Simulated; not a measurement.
# Ni (Fm-3m): a series of runs, part 4 of 4

## Step 6: Phonons, r2SCAN+D4, collinear spin, random start

Input file input.yaml:

```yaml
crystal:
  lattice:
    - [0.0, 1.737572933, 1.737572933]
    - [1.737572933, 0.0, 1.737572933]
    - [1.737572933, 1.737572933, 0.0]
  atoms:
    - { symbol: Ni, position_ang: [0.0, 0.0, 0.0], spin: 0.59 }
kpoints:
  mp_grid: { grid: [14, 14, 14] }
scf:
  occupations: { method: cold, width: 0.01 }
hamiltonian:
  xc: r2scan
  dispersion: d4
  pseudopotentials:
    kind: all_electron
    lapw: { basis_error: 0.03, small_component_spin: dirac_moment }
magnetization:
  spin_polarized: true
output: {}
phonons:
  method: fd
  supercell: [2, 2, 2]
  qpath:
    path:
      - [0.0, 0.0, 0.0]
      - [0.5, 0.0, 0.5]
      - [0.5, 0.25, 0.75]
      - [0.375, 0.375, 0.75]
      - [0.0, 0.0, 0.0]
      - [0.5, 0.5, 0.5]
    npoints: 8
```

Potentials or basis: all-electron LAPW, Dirac moment of small components.

On the command line:

```
> dft run input.yaml --threads 2 --pin off --max-ram 5120MiB --backend cpu --events-out ev --progress --plain --runs-dir out
```

Standard output:

```text
Warning: RAYON_NUM_THREADS=2 ignored (pool sized by the plan → 2); use --threads N
LAPW: plane waves up to 7.691 Å⁻¹, error target 3.0e-2 eV per atom; small_component_spin dirac_moment; Ni in spheres of 1.192 Å, 18 of its electrons in bands, Dirac shells [] (how accurate: hamiltonian.pseudopotentials.lapw.basis_error, Limitations)
Engine: dft, x86_64-unknown-linux-gnu
Pseudopotentials: kind: all_electron
Pseudopotential: Ni, LAPW, valence charge 18, lapw/all_electron/scalar/gaussian/Ni, Koelling and Harmon's equation, gaussian nucleus
Functional definition: r2SCAN
  parameter k0 = 0.174
  parameter k1 = 0.065
  parameter a1 = 4.9479
  exchange = r2scan_x(k0 = k0, k1 = k1, a1 = a1)
  correlation = r2scan_c
Crystal: 1 atoms, lattice volume = 10.492 Å³
Basis set: ecut = 225.33886772428014 eV, 65 PW (Γ), exchange–correlation at level 3
Bands: 14, of which v1, the nominal top of the filled ones, is band 9 counted from 1 (8 counted from 0)
[... 81 lines left out ...]
  Σ components = -331118.711571   (vs F -331118.711571, Δ=0.00e0)
  Basis errors (estimates in eV, not in F): energy 9.6e-3 per atom: plane waves 8.2e-3 (4.4e-3 summed), levels above the bands 0.0e0, relativity 3.9e-7, radial functions 1.4e-3, core shells 7.6e-9; eigenvalues (radial functions only) 1.9e-4; not estimated: angular momenta, meshes, grids; target (lapw.basis_error) 3.0e-2; muffin-tin radii Ni 1.192 Å
--- Forces (eV/Å), atoms counted from 1 ---
  atom   1  Ni     0.00000000     0.00000000     0.00000000
  atom   2  Ni     0.00000000    -0.00000000     0.00000000
  atom   3  Ni     0.00000000     0.00000000     0.00000000
  atom   4  Ni     0.00000000    -0.00000000     0.00000000
  atom   5  Ni     0.00000000    -0.00000000     0.00000000
  atom   6  Ni     0.00000000    -0.00000000    -0.00000000
  atom   7  Ni     0.00000000    -0.00000000    -0.00000000
  atom   8  Ni     0.00000000    -0.00000000    -0.00000000
  max |Σ_I F_I| component: 7.78e-30 eV/Å
--- Band table (eV; the first three rows and the last of 40) ---
  k-point 0 ↑: bands = ["-88.8075", "-88.7679", "-88.7679", "-88.7679", "-88.7679", "-88.7549", "-88.7549", "-88.7549", "-47.8039", "-47.8039", "-47.8039", "-47.8039", "-47.7903", "-47.7903", "-47.7903", "-47.6467", "-47.6467", "-47.6467", "-47.6467", "-47.6467", "-47.6467", "-47.5891", "-47.5891", "-47.5891", "-47.5891", "-47.5891", "-47.5891", "-47.5891", "-47.5891", "-47.5532", "-47.5532", "-47.5532", "9.2967", "13.5049", "13.5049", "13.5049", "13.5049", "13.7260", "13.7260", "13.7260", "14.0940", "14.0940", "14.0940", "15.9693", "15.9693", "15.9693", "16.0606", "16.0606", "16.0606", "16.0606", "16.0606", "16.0606", "16.0606", "16.0606", "17.3586", "17.3586", "17.9772", "17.9772", "17.9772", "17.9772", "17.9772", "17.9772", "17.9772", "17.9772", "18.0474", "18.0474", "18.0474", "18.0474", "18.0474", "18.0474", "18.1150", "18.1150", "18.1150", "18.5012", "18.5012", "18.5012", "18.5012", "21.4881", "21.4881", "21.4881", "24.9056", "24.9056", "24.9056", "24.9056", "28.6877", "28.6877", "28.6877", "34.6949", "34.6949", "34.6949", "34.6949", "34.6949", "34.6949", "39.4795", "39.4795", "39.4795", "42.1211", "42.1211", "42.1211", "42.1211", "43.6550", "43.7626", "43.7626", "43.7626", "45.1930", "45.1930", "45.1930", "45.1930", "45.1930", "45.1930", "45.1930", "45.1930"]
  k-point 1 ↑: bands = ["-88.8055", "-88.7699", "-88.7673", "-88.7673", "-88.7673", "-88.7556", "-88.7556", "-88.7556", "-47.7986", "-47.7986", "-47.7986", "-47.7916", "-47.7841", "-47.7841", "-47.7841", "-47.6508", "-47.6508", "-47.6508", "-47.6439", "-47.6439", "-47.6439", "-47.5967", "-47.5967", "-47.5967", "-47.5919", "-47.5919", "-47.5919", "-47.5873", "-47.5873", "-47.5657", "-47.5549", "-47.5549", "9.5091", "13.4346", "13.6158", "13.6158", "13.6158", "13.8081", "13.8081", "13.8081", "14.1642", "14.1642", "14.1642", "15.9154", "15.9822", "15.9822", "15.9822", "16.0162", "16.0162", "16.0889", "16.0889", "16.1453", "16.1453", "16.1453", "17.1683", "17.1683", "17.1683", "17.3387", "17.3387", "17.6840", "17.7365", "17.7365", "17.7365", "17.9046", "17.9046", "17.9550", "17.9550", "17.9550", "17.9821", "17.9821", "17.9821", "18.0818", "18.0818", "18.0818", "19.3444", "19.3444", "19.3444", "21.5052", "21.5052", "21.5052", "25.1113", "25.1113", "25.1113", "26.1753", "29.2331", "29.2331", "29.2331", "33.4019", "33.4019", "33.4019", "35.0160", "35.0160", "35.0160", "40.2735", "40.2735", "40.2735", "41.1217", "41.1217", "41.1217", "42.2938", "42.9301", "43.5749", "43.5749", "43.5749", "43.9132", "43.9132", "43.9132", "44.6763", "44.6763", "44.6763", "45.2067", "45.2067"]
  k-point 2 ↑: bands = ["-88.8000", "-88.7754", "-88.7655", "-88.7655", "-88.7655", "-88.7574", "-88.7574", "-88.7574", "-47.7844", "-47.7844", "-47.7844", "-47.7695", "-47.7695", "-47.7695", "-47.7570", "-47.6595", "-47.6595", "-47.6595", "-47.6359", "-47.6359", "-47.6359", "-47.6172", "-47.6172", "-47.6172", "-47.6008", "-47.5999", "-47.5999", "-47.5999", "-47.5823", "-47.5823", "-47.5599", "-47.5599", "10.1293", "13.0842", "13.9117", "13.9117", "13.9117", "14.0309", "14.0309", "14.0309", "14.3686", "14.3686", "14.3686", "15.7499", "15.7499", "15.7499", "15.7827", "16.1296", "16.1296", "16.1602", "16.1602", "16.3250", "16.3250", "16.3250", "16.3899", "16.3899", "16.3899", "16.4006", "17.0254", "17.0254", "17.0254", "17.3049", "17.3049", "17.6390", "17.6390", "17.6390", "17.7150", "17.7150", "17.9958", "17.9958", "17.9958", "18.0607", "18.0607", "18.0607", "20.2769", "20.2769", "20.2769", "21.4823", "21.4823", "21.4823", "25.7899", "25.7899", "25.7899", "28.9463", "30.4960", "30.4960", "30.4960", "31.3697", "31.3697", "31.3697", "35.9392", "35.9392", "35.9392", "38.5622", "38.5622", "38.5622", "39.8606", "41.0949", "41.0949", "41.0949", "41.3047", "41.3047", "41.3047", "42.7783", "42.8727", "42.8727", "42.8727", "44.7483", "45.3109", "45.3109", "46.7659", "46.7659"]
  k-point 19 ↓: bands = ["-87.3828", "-87.3797", "-87.3797", "-87.3726", "-87.3613", "-87.3589", "-87.3582", "-87.3582", "-46.3778", "-46.3754", "-46.3754", "-46.3647", "-46.3583", "-46.3459", "-46.3341", "-46.3341", "-46.3310", "-46.3310", "-46.3230", "-46.3136", "-46.2623", "-46.2527", "-46.2527", "-46.2428", "-46.2426", "-46.2378", "-46.2369", "-46.2369", "-46.2224", "-46.2151", "-46.2151", "-46.2001", "12.3537", "12.7031", "12.7031", "13.6820", "15.1727", "15.3998", "15.3998", "15.5016", "15.7863", "15.9755", "15.9755", "16.1741", "16.2214", "16.2766", "16.3106", "16.3106", "16.5125", "16.5317", "16.5317", "16.6911", "16.8115", "17.0698", "17.0698", "17.1288", "17.7789", "17.9349", "17.9386", "17.9386", "17.9691", "17.9691", "18.0092", "18.0395", "18.1851", "18.5106", "18.5106", "18.6367", "19.1460", "19.1531", "19.1531", "19.1924", "19.1957", "19.3629", "19.3629", "19.8567", "22.2174", "23.7313", "24.0141", "24.0141", "27.5108", "27.5108", "27.7687", "29.8918", "30.6961", "31.6549", "31.6549", "31.7686", "33.7441", "34.6727", "34.6727", "34.6801", "34.9171", "34.9171", "35.5569", "36.2502", "36.4633", "37.5583", "37.8545", "37.8545", "39.5901", "41.3868", "41.3868", "44.1369", "44.5512", "44.7991", "44.7991", "46.4526", "47.6430", "47.7126", "47.7126", "48.6592"]
--- Phonons: 1 displaced member + reference (amplitude 0.01 Å, Σ member SCF iterations 17) ---
  symmetry images taken by strict's conditions (phonons.symmetry_images: auto; settled by no image being taken that strict refuses)
  ASR residual: 2.050e-4 → 0.000e0 eV/Å²; symmetrization residual: 1.243e-14 eV/Å²
  pairwise dispersion correction: d4 (s6 = 1.0, s8 = 0.6018749, s9 = 1.0, a1 = 0.51559235, a2_bohr = 5.77342911), with the weights of each atom's references fixed at the reference crystal's, and the forces and stress that the weights' published response gives there kept as a pressure on the atom's counted neighbours (hamiltonian.dispersion)
  largest component of a force at the reference: 1.4e-30 eV/Å
  ASR residual per site (eV/Å²): 2.05e-4
  Γ frequencies (cm⁻¹): 0.00 0.00 0.00
  density of states and harmonic sums: on the 30×30×30 q-mesh, interpolated from the force constants of a 2×2×2 supercell (no non-analytic term)
  largest difference from the sums on the solved wave vectors: F 5.64e-2 eV, S 8.87e-5 and C_V 3.23e-5 eV/K
  zero-point energy: 0.038528 eV/cell   skipped modes (ω ≤ 0): 3   left out of the sums: 3.70e-5 of the cell's modes: C_V's classical limit lies that fraction below 3 k_B per atom; for a crystal, a wire or a layer, F and S can be off by more, and a phonons.interpolated_qmesh denser along its periods is the remedy for the sampling
```

phdos.tsv:

```text
# omega_inv_cm	omega_thz	g_bin_mean(omega)[modes/inv_cm]
# format = dft-phdos/2
# interpolated_qmesh = 30 30 30
# force_constants_supercell = 2 2 2
# fixed_weight_pressure_dispersion = d4
# dispersion_damping = {"method":"d4","s6":1.0,"s8":0.6018749,"s9":1.0,"a1":0.51559235,"a2_bohr":5.77342911}
# lo_to_splitting: not included (the non-analytic LO-TO correction is not applied to the interpolated dynamical matrix; polar crystals: no LO-TO splitting at GAMMA, and LO and other optical branches, acoustic branches and sound speeds, and with them the density of states and the thermodynamics, can be off between the wave vectors that the force constants were sampled on, most near GAMMA; a larger extent of the force constants narrows that region and is not shown to mend the acoustic slopes)
# g_bin_mean(omega): the modes in a bin one row spacing wide, centred on omega, divided by that spacing. A flat band (one whose frequency is the same at every q-point) is counted whole in the row whose bin holds it (on the edge of two bins, in the lower row). The modes of the run's own cell are the sum of g_bin_mean times the row spacing in inv_cm (a plain sum, not the trapezoid rule); for a one-atom cell on a GAMMA-only q-mesh every row is zero, so that sum is 0, not 3
0.000000	0.000000	2.358735e-9
0.604038	0.018109	6.132710e-8
1.208075	0.036217	2.311560e-7
1.812113	0.054326	5.142041e-7
2.416151	0.072434	9.104716e-7
3.020188	0.090543	1.419958e-6
[... 493 lines left out ...]
301.414782	9.036188	1.135601e-3
302.018819	9.054296	4.944341e-5
```

It took 4 min on 2 threads of Intel Xeon Platinum 8488C (Sapphire Rapids), shared host; peak memory 1.7 GiB.

The run converged, but some of its settings lie outside the range that counts as converged (typed here: hamiltonian.pseudopotentials.lapw.basis_error = 0.03), so its numbers aren't taken as properties of the crystal.

Caveat: a metal's response needs a denser mesh; the program listed the state as in doubt.

## Step 7: Summary

| task | level | potentials or basis | spin | U | cell | k mesh | cutoff (eV) | smearing | start of the occupations | double counting | hubbard projectors | other functionals evaluated on the density | moments locked | other keys | gap on the mesh (eV) | moment (μB) |
| --- | --- | --- | --- | --- | --- | --- | --- | --- | --- | --- | --- | --- | --- | --- | --- | --- |
| single point | RPBE+U | all-electron LAPW, inner shells corrected to Dirac's equation | collinear, ferromagnetic start | Ni d U = 3.5 eV | volume scaled by 0.96 | 13 × 13 × 13 | 305 | tetrahedron | auto | fll | ortho-atomic | RPBE, revPBE, PBEsol | - | - | none | 0.65 |
| elastic constants | PBE+D4 | all-electron LAPW, non-relativistic | collinear, ferromagnetic start, moments held on the sites | - | as given | 10 × 10 × 10 | 318 | fermi-dirac 0.15 eV | - | - | - | - | each atom's moment, at its start value | - | none | 0.94 |
| optical spectrum | B88-PBE | all-electron LAPW, scalar-relativistic | collinear, ferromagnetic start, moments held on the sites | - | cell squeezed | 13 × 13 × 13 | 328 | tetrahedron | - | - | - | - | each atom's moment, at its start value | hamiltonian.pseudopotentials.lapw.muffin_tin_radii = 1.176 | none | 0.93 |

Alike in all rows: basis error allowed 0.002 eV/atom.

Caveats: each atom's moment is held at its typed value, so this isn't a free magnetic state (some runs); the magnetic state may not be the lowest (some runs); U is the effective U less J, on atomic orbitals that reach past the spheres (some runs); the U is typed as a test and isn't derived for this compound (some runs); with tetrahedron occupations forces and stress needn't match the slope of the energy (some runs); the cell is more than 3 GPa from zero pressure, which shifts response properties (some runs); the k mesh is thin for a metal, which can move the energy by tens of meV per atom (some runs).

Compare energies only between runs with the same functional and basis.
